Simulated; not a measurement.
A plane-wave DFT run (scalar-relativistic PAW potentials unless the input names others): input and command.

```yaml
crystal:
  lattice:
    - [4.5572839502, 0.0, 0.0]
    - [-2.2786419751, 3.9467236732, 0.0]
    - [0.0, 0.0, 39.7594347059]
  atoms:
    - { symbol: I, position: [0.3333333333, 0.6666666667, 0.1880273777] }
    - { symbol: Pb, position: [0.6666666667, 0.3333333333, 0.235835972] }
    - { symbol: I, position: [0.0, 0.0, 0.2834788213] }
    - { symbol: I, position: [0.6666666667, 0.3333333333, 0.364509045] }
    - { symbol: Pb, position: [0.3333333333, 0.6666666667, 0.4120425647] }
    - { symbol: I, position: [0.0, 0.0, 0.459593808] }
    - { symbol: I, position: [0.3333333333, 0.6666666667, 0.5404056737] }
    - { symbol: Pb, position: [0.6666666667, 0.3333333333, 0.5879349448] }
    - { symbol: I, position: [0.0, 0.0, 0.635490342] }
    - { symbol: I, position: [0.6666666667, 0.3333333333, 0.716520692] }
    - { symbol: Pb, position: [0.3333333333, 0.6666666667, 0.7641486049] }
    - { symbol: I, position: [0.0, 0.0, 0.8119619987] }
basis:
  ecutwfc: 420
kpoints:
  mp_grid: { grid: [6, 6, 1] }
hamiltonian:
  xc: pbe
  dispersion: d3bj
scf:
  occupations: { method: gaussian, width: 0.05 }
  max_iter: 50
output:
  forces: true
  eigenvalues: true
efield:
  axis: 3
  dipole_correction: true
  ramp_width: 0.04
accuracy: [1, 2]
```

```bash
dft run input.yaml --threads 4 --pin off --max-ram 10240MiB --backend cpu --events-out ev --progress --plain --runs-dir out
```

What will the program do with this input?

It refuses it, because of a value of the wrong type (accuracy: left out → [1, 2]).

Abridged log:
```
Error: YAML parse error: error: line 36 column 11: expected string scalar
  --> <input>:36:11
   |
34 |   dipole_correction: true
35 |   ramp_width: 0.04
36 | accuracy: [1, 2]
   |           ^ expected string scalar
```

A reference run of the same geometry without this change converged with largest force 0.005 eV/Å, gap on the mesh 2.29 eV.
